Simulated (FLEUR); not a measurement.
# TlI (Pm-3m) in FLEUR: notebook

One crystal, TlI, is run at these levels: PBE; tasks: single point.

Program: FLEUR MaX-R8.1 (later development tree). These are calculated values, not measurements. Logs are shortened: lines on timing, memory, paths and dates and some standing lists are left out, and cuts for length are marked.

## 1. The structure

Symmetry: Pm-3m, No. 221, cubic system. The conventional cell has a = 4.198 Å, b = 4.198 Å, c = 4.198 Å, α = 90.00°, β = 90.00°, γ = 90.00°. Tl (site symmetry m-3m) is surrounded by 8 I at 3.64 Å. I (site symmetry m-3m) has 8 Tl at 3.64 Å as nearest neighbours.

## 2. Single point, PBE

Input file inp.xml:

```xml
<?xml version="1.0" encoding="UTF-8" standalone="no"?>
<fleurInput fleurInputVersion="0.39">
   <comment>
      TlI                                                                                                 
   </comment>
   <calculationSetup>
      <cutoffs Kmax="3.8" Gmax="11.8" GmaxXC="11.8" numbands="0"/>
      <scfLoop itmax="60" minDistance="0.00001" maxIterBroyd="15" imix="Anderson" alpha="0.05" precondParam="0.0" spinf="2.0" sdNocoIR="T"/>
      <coreElectrons ctail="T" frcor="F" kcrel="0" coretail_lmax="0"/>
      <xcFunctional name="pbe" relativisticCorrections="F"/>
      <magnetism jspins="1"/>
      <soc l_soc="F" theta="0.0" phi="0.0" spav="F"/>
      <expertModes spex="0" secvar="F"/>
      <geometryOptimization l_f="T" forcealpha="1.0" forcemix="BFGS" epsdisp="0.0005" epsforce="0.0002"/>
      <ldaU l_linMix="F" mixParam="0.05" spinf="1.0"/>
   </calculationSetup>
   <cell>
      <bzIntegration valenceElectrons="42.0" mode="hist" fermiSmearingEnergy="0.00183747">
         <kPointListSelection listName="default-1"/>
         <!-- k-points included here -->
         <xi:include xmlns:xi="http://www.w3.org/2001/XInclude" href="kpts.xml"> </xi:include>
      </bzIntegration>
      <!-- symmetry operations included here -->
      <xi:include xmlns:xi="http://www.w3.org/2001/XInclude" href="sym.xml"> </xi:include>
      <bulkLattice scale="1.0">
         <bravaisMatrix>
            <row-1>    7.9330702710708003     0.0000000000000000     0.0000000000000000</row-1>
            <row-2>    0.0000000000000000     7.9330702710708003     0.0000000000000000</row-2>
            <row-3>    0.0000000000000000     0.0000000000000000     7.9330702710708003</row-3>
         </bravaisMatrix>
      </bulkLattice>
   </cell>
   <atomSpecies>
      <species name="Thallium (Tl)" element="Tl" atomicNumber="81">
         <mtSphere radius="2.66" gridPoints="879" logIncrement="0.015"/>
         <atomicCutoffs lmax="11" lnonsphr="8"/>
         <electronConfig flipSpins="F">
            <coreConfig>(1s1/2) (2s1/2) (2p1/2) (2p3/2) (3s1/2) (3p1/2) (3p3/2) (4s1/2) (3d3/2) (3d5/2) (4p1/2) (4p3/2) (4d3/2) (4d5/2) (4f5/2) (4f7/2) (5s1/2)</coreConfig>
            <valenceConfig>(5p1/2) (5p3/2) (6s1/2) (5d3/2) (5d5/2) (6p1/2) (6p3/2)</valenceConfig>
            <stateOccupation state="(6p1/2)" spinUp="0.166667" spinDown="0.166667"/>
            <stateOccupation state="(6p3/2)" spinUp="0.333333" spinDown="0.333333"/>
         </electronConfig>
         <energyParameters s="6" p="6" d="5" f="5"/>
         <lo type="SCLO" l="1" n="5" eDeriv="0"/>
         <lo type="SCLO" l="1" n="5" eDeriv="1"/>
         <lo type="SCLO" l="0" n="6" eDeriv="2"/>
         <lo type="SCLO" l="2" n="5" eDeriv="2"/>
         <lo type="SCLO" l="3" n="5" eDeriv="2"/>
      </species>
      <species name="Iodine (I)" element="I" atomicNumber="53">
         <mtSphere radius="2.66" gridPoints="879" logIncrement="0.015"/>
         <atomicCutoffs lmax="11" lnonsphr="8"/>
         <electronConfig flipSpins="F">
            <coreConfig>(1s1/2) (2s1/2) (2p1/2) (2p3/2) (3s1/2) (3p1/2) (3p3/2) (4s1/2) (3d3/2) (3d5/2)</coreConfig>
            <valenceConfig>(4p1/2) (4p3/2) (5s1/2) (4d3/2) (4d5/2) (5p1/2) (5p3/2)</valenceConfig>
            <stateOccupation state="(5p1/2)" spinUp="0.833333" spinDown="0.833333"/>
            <stateOccupation state="(5p3/2)" spinUp="1.666667" spinDown="1.666667"/>
         </electronConfig>
         <energyParameters s="5" p="5" d="5" f="4"/>
         <lo type="SCLO" l="1" n="4" eDeriv="0"/>
         <lo type="SCLO" l="1" n="4" eDeriv="1"/>
         <lo type="SCLO" l="2" n="4" eDeriv="0"/>
         <lo type="SCLO" l="2" n="4" eDeriv="1"/>
         <lo type="SCLO" l="0" n="5" eDeriv="2"/>
         <lo type="SCLO" l="3" n="4" eDeriv="2"/>
      </species>
   </atomSpecies>
   <atomGroups>
      <atomGroup species="Thallium (Tl)">
         <relPos label="                   1">.0000000000 .0000000000 .0000000000</relPos>
         <force calculate="T" relaxXYZ="TTT"/>
      </atomGroup>
      <atomGroup species="Iodine (I)">
         <relPos label="                   2">1.000/2.000 1.000/2.000 1.000/2.000</relPos>
         <force calculate="T" relaxXYZ="TTT"/>
      </atomGroup>
   </atomGroups>
   <output dos="F" band="F" slice="F">
      <checks vchk="F" cdinf="F"/>
      <bandDOS minEnergy="-.5*Htr" maxEnergy="0.5*Htr" sigma="0.015" storeEVData="T"/>
      <vacuumDOS vacdos="F" integ="F" star="F" nstars="0" locx1="0.0" locy1="0.0" locx2="0.0" locy2="0.0" nstm="0" tworkf="0.0"/>
      <unfoldingBand unfoldBand="F" supercellX="1" supercellY="1" supercellZ="1"/>
      <plotting iplot="0" polar="F">
         <plot TwoD="T" vec1="  1.0  0.0  0.0" vec2="  0.0  1.0  0.0" vec3="  0.0  0.0  1.0" zero="  0.0  0.0  0.0" file="plot"/>
      </plotting>
      <chargeDensitySlicing numkpt="0" minEigenval="0.0" maxEigenval="0.0" nnne="0" pallst="F"/>
      <specialOutput eonly="F"/>
      <moessbauerParams electricFieldGradient="T" isomerShift="T" coreHyperfine="T" valenceHyperfine="T"/>
      <magneticCircularDichroism mcd="F" energyLo="-10.0" energyUp="0.0"/>
   </output>
  <!-- We include the file relax.xml here to enable relaxations (see documentation) -->
  <xi:include xmlns:xi="http://www.w3.org/2001/XInclude" href="relax.xml"> <xi:fallback/> </xi:include>
</fleurInput>
```

Input file crystal.txt:

```
TlI
&input cartesian=F /
4.1980000000  0.0000000000  0.0000000000
0.0000000000  4.1980000000  0.0000000000
0.0000000000  0.0000000000  4.1980000000
1.8897261246
1.0 1.0 1.0

2
81 0.0000000000  0.0000000000  0.0000000000
53 0.5000000000  0.5000000000  0.5000000000

&kpt div1=6 div2=6 div3=6 gamma=T /
```

Potentials or basis: all-electron, FLAPW.

On the command line:

```sh
$ inpgen -f crystal.txt -profile fastHighL
$ # inp.xml edited to the form shown
$ fleur_MPI
```

Output:

```text
Welcome to FLEUR        (www.flapw.de)
      MaX-Release 8.1          (www.max-centre.eu)

 ========== k-point set info ==========
 Selected k-point list: default-1
 k-point list type: mesh
 6 x 6 x 6
 Number of k points: 20

 ------------Calculation Setup---------------------------
 Number of MPI-tasks      :            1
 Number of PE/node        :            1
 Number of OMP-threads    :            1
 Most efficient MPI parallelization for:
           1           2           4           5          10          20
 Additional eigenvalue parallelization possible
 Number of basis functions:          564
 Approximate size of matrices (H+S) per k-point:         0.005 GB
 --------------------------------------------------------
 Iteration:     1   Distance:       7.28270721 me/bohr^3
 Iteration:     2   Distance:       6.82931372 me/bohr^3
 Iteration:     3   Distance:       2.89414766 me/bohr^3
 Iteration:     4   Distance:       0.88485961 me/bohr^3
 Iteration:     5   Distance:       0.61313608 me/bohr^3
 Iteration:     6   Distance:       0.14792911 me/bohr^3
 Iteration:     7   Distance:       0.07482125 me/bohr^3
 Iteration:     8   Distance:       0.02945836 me/bohr^3
 Iteration:     9   Distance:       0.00470228 me/bohr^3
 Iteration:    10   Distance:       0.00480557 me/bohr^3
 Iteration:    11   Distance:       0.00071789 me/bohr^3
 Iteration:    12   Distance:       0.00018759 me/bohr^3
 Iteration:    13   Distance:       0.00015977 me/bohr^3
 Iteration:    14   Distance:       0.00001343 me/bohr^3
 Iteration:    15   Distance:       0.00000459 me/bohr^3

 ********************************************************************
 Run finished successfully
 Stop message:
   Structural relaxation: Done
 ********************************************************************
```

out.xml (last iteration):

```text
<iteration numberForCurrentRun="   16" overallNumber="   16">
         <energyParameters units="Htr">
            <atomicEP atomType="1" spin="1" branch="6s" branchLowest="-4.47" branchHighest="0.67" value="-0.0503319723"/>
            <atomicEP atomType="1" spin="1" branch="6p" branchLowest="-2.45" branchHighest="1.50" value="0.1992814024"/>
            <atomicEP atomType="1" spin="1" branch="5d" branchLowest="-13.42" branchHighest="-0.15" value="-0.2088427000"/>
            <atomicEP atomType="1" spin="1" branch="5f" branchLowest="-3.86" branchHighest="1.91" value="0.5261115319"/>
            <loAtomicEP atomType="1" spin="1" branch="5p" branchLowest="-22.06" branchHighest="-2.45" value="-2.5160838767"/>
            <loAtomicEP atomType="1" spin="1" branch="5p" branchLowest="-22.06" branchHighest="-2.45" value="-2.5160838767"/>
            <loAtomicEP atomType="1" spin="1" branch="6s" branchLowest="-4.47" branchHighest="0.67" value="-0.0503319723"/>
            <loAtomicEP atomType="1" spin="1" branch="5d" branchLowest="-13.42" branchHighest="-0.15" value="-0.2355606448"/>
            <loAtomicEP atomType="1" spin="1" branch="5f" branchLowest="-3.86" branchHighest="1.91" value="0.5261005393"/>
            <atomicEP atomType="2" spin="1" branch="5s" branchLowest="-6.25" branchHighest="0.10" value="-0.2881475442"/>
            <atomicEP atomType="2" spin="1" branch="5p" branchLowest="-4.30" branchHighest="0.74" value="0.0620049757"/>
            <atomicEP atomType="2" spin="1" branch="5d" branchLowest="-1.46" branchHighest="1.83" value="0.3426375103"/>
            <atomicEP atomType="2" spin="1" branch="4f" branchLowest="-9.99" branchHighest="1.36" value="0.5065133277"/>
            <loAtomicEP atomType="2" spin="1" branch="4p" branchLowest="-31.17" branchHighest="-4.30" value="-4.3183061053"/>
            <loAtomicEP atomType="2" spin="1" branch="4p" branchLowest="-31.17" branchHighest="-4.30" value="-4.3183061053"/>
            <loAtomicEP atomType="2" spin="1" branch="4d" branchLowest="-21.87" branchHighest="-1.46" value="-1.4643422103"/>
            <loAtomicEP atomType="2" spin="1" branch="4d" branchLowest="-21.87" branchHighest="-1.46" value="-1.4643422103"/>
            <loAtomicEP atomType="2" spin="1" branch="5s" branchLowest="-6.25" branchHighest="0.10" value="-0.2881475442"/>
            <loAtomicEP atomType="2" spin="1" branch="4f" branchLowest="-9.99" branchHighest="1.36" value="0.5065111619"/>
         </energyParameters>
         <eigenvalues>
            <eigenvaluesAt spin="1" ikpt="1" k_x="0.00000000" k_y="0.00000000" k_z="0.00000000">
                      -4.3048726604       -4.3048726604       -4.3048726604       -2.4582588574       -2.4582588574
                      -2.4582588574       -1.4680309073       -1.4680309073       -1.4680309073       -1.4680215770
                      -1.4680215770       -0.2944000771       -0.2399069187       -0.2399069187       -0.2359571336
                      -0.2359571336       -0.2359571336       -0.0257683689        0.1019743597        0.1019743597
                       0.1019743597        0.3510622813        0.3510622813        0.3769083523        0.3769083523
                       0.3769083523        0.5087185485        0.5710768325        0.5710768325        0.5710768325
                       0.6157441296        0.6157441296        0.6157441296
            </eigenvaluesAt>
            <eigenvaluesAt spin="1" ikpt="2" k_x="0.00000000" k_y="0.00000000" k_z="0.16666667">
                      -4.3048726191       -4.3048726093       -4.3048726093       -2.4582597380       -2.4582585592
                      -2.4582585592       -1.4680307356       -1.4680307356       -1.4680300993       -1.4680207193
                      -1.4680152768       -0.2914057832       -0.2398480020       -0.2391201671       -0.2363156706
                      -0.2363156706       -0.2359260044       -0.0361183720        0.1047287719        0.1068804330
                       0.1068804330        0.3132628642        0.3569411943        0.3599500676        0.3599500676
                       0.4019909257        0.5530040240        0.5542263251        0.5590621071        0.5590621071
                       0.5731231801        0.6698285795        0.6698285795
[... 4 lines left out ...]
                      -1.4680024063       -0.2848889749       -0.2397347796       -0.2375794422       -0.2370319160
[... 60 lines left out ...]
         </allElectronCharges>
         <moessbauerParams unitsHFF="kG" unitsIS="e/bohr^3" unitsEFG="Htr/bohr^2">
            <coreIsomerShift atomType="1" isTotal="2745527.21814">
               <shell n="1" l="0" isomerShift="2260443.86770"/>
               <shell n="2" l="0" isomerShift="345504.75125"/>
               <shell n="2" l="1" isomerShift="26564.03036"/>
               <shell n="3" l="0" isomerShift="79636.24256"/>
               <shell n="3" l="1" isomerShift="6871.44947"/>
               <shell n="4" l="0" isomerShift="20480.74165"/>
               <shell n="3" l="2" isomerShift="0.00287"/>
               <shell n="4" l="1" isomerShift="1743.89953"/>
               <shell n="4" l="2" isomerShift="0.00079"/>
               <shell n="4" l="3" isomerShift="0.00000"/>
               <shell n="5" l="0" isomerShift="4282.23197"/>
            </coreIsomerShift>
            <coreIsomerShift atomType="2" isTotal="254047.90303">
               <shell n="1" l="0" isomerShift="220328.23617"/>
               <shell n="2" l="0" isomerShift="26438.85083"/>
               <shell n="2" l="1" isomerShift="727.66525"/>
               <shell n="3" l="0" isomerShift="5268.36478"/>
               <shell n="3" l="1" isomerShift="157.55008"/>
               <shell n="4" l="0" isomerShift="1127.23589"/>
               <shell n="3" l="2" isomerShift="0.00003"/>
            </coreIsomerShift>
            <isomerShift atomType="1" nucleusRadius="0.0001391" averageDensity="2745969.29719"/>
            <isomerShift atomType="2" nucleusRadius="0.0001187" averageDensity="254193.73367"/>
            <electricFieldGradient atomType="1" VXX="0.00000" VYY="0.00000" VZZ="0.00000" asymParam="0.00000">
            </electricFieldGradient>
            <electricFieldGradient atomType="2" VXX="0.00000" VYY="0.00000" VZZ="0.00000" asymParam="0.00000">
            </electricFieldGradient>
         </moessbauerParams>
         <totalEnergy                                    value="   -27407.6079697409" units="Htr">
            <sumOfEigenvalues                            value="   -16865.2927336894">
               <coreElectrons value="-16807.5886230499"/>
               <valenceElectrons value="-57.7041106394"/>
            </sumOfEigenvalues>
            <densityCoulombPotentialIntegral value="-47188.6810810436"/>
            <densityEffectivePotentialIntegral value="-47925.7539509602"/>
            <chargeDenXCDenIntegral value="-563.6326441456"/>
            <FockExchangeEnergyValence value="0.0000000000"/>
            <FockExchangeEnergyCore value="0.0000000000"/>
            <atomTypeDependentContributions atomType="1">
               <electronNucleiInteractionDifferentMTs value="25615.7298707258"/>
               <MadelungTerm value="-34.4989945230"/>
            </atomTypeDependentContributions>
            <atomTypeDependentContributions atomType="2">
               <electronNucleiInteractionDifferentMTs value="8635.5434755047"/>
               <MadelungTerm value="-24.3236615908"/>
            </atomTypeDependentContributions>
            <tkbTimesEntropy value="0.0000000000"/>
            <freeEnergy value="-27407.6079697409"/>
            <extrapolationTo0K value="-27407.6079697409"/>
         </totalEnergy>
         <totalForcesOnRepresentativeAtoms units="Htr/bohr">
            <forceTotal atomType="1" x="0.000000" y="0.000000" z="0.000000" F_x="0.00000000" F_y="0.00000000" F_z="0.00000000"/>
            <forceTotal atomType="2" x="3.966535" y="3.966535" z="3.966535" F_x="0.00000000" F_y="0.00000000" F_z="0.00000000"/>
         </totalForcesOnRepresentativeAtoms>
      </iteration>
```

Wall time 70 s (1 thread of Arm Neoverse V1, shared host); peak memory 0.07 GiB.

Results:

* Free energy: -745799.0065 eV
* Band gap on the k mesh: 1.62 eV, indirect (least direct gap 1.98 eV)
* Valence electrons inside the program's atomic spheres: Tl 17.16; I 21.10 (radii Tl 2.66, I 2.66 bohr)

Core levels (eV from the Fermi level):
```tsv
atom	levels
1 Tl	1s1/2 -85486.7, 2s1/2 -15203.7, 2p1/2 -14591.3, 2p3/2 -12525.3, 3s1/2 -3624.9, 3p1/2 -3349.3, 3p3/2 -2890.0, 4s1/2 -805.2, 3d3/2 -2436.5, 3d5/2 -2338.4, 4p1/2 -686.6, 4p3/2 -574.9, 4d3/2 -381.7, 4d5/2 -360.8, 4f5/2 -111.4, 4f7/2 -106.8, 5s1/2 -125.5
2 I	1s1/2 -32955.2, 2s1/2 -5084.7, 2p1/2 -4770.2, 2p3/2 -4471.4, 3s1/2 -1021.2, 3p1/2 -891.2, 3p3/2 -835.0, 4s1/2 -173.9, 3d3/2 -606.0, 3d5/2 -594.2
```

Caveat: spin-orbit coupling is left out, which as a rule narrows the gap of such compounds by several tenths of an eV. Expect the measured gap to be larger: semilocal functionals such as PBE lack the derivative discontinuity.

(Part 1 of 2 ends here.)
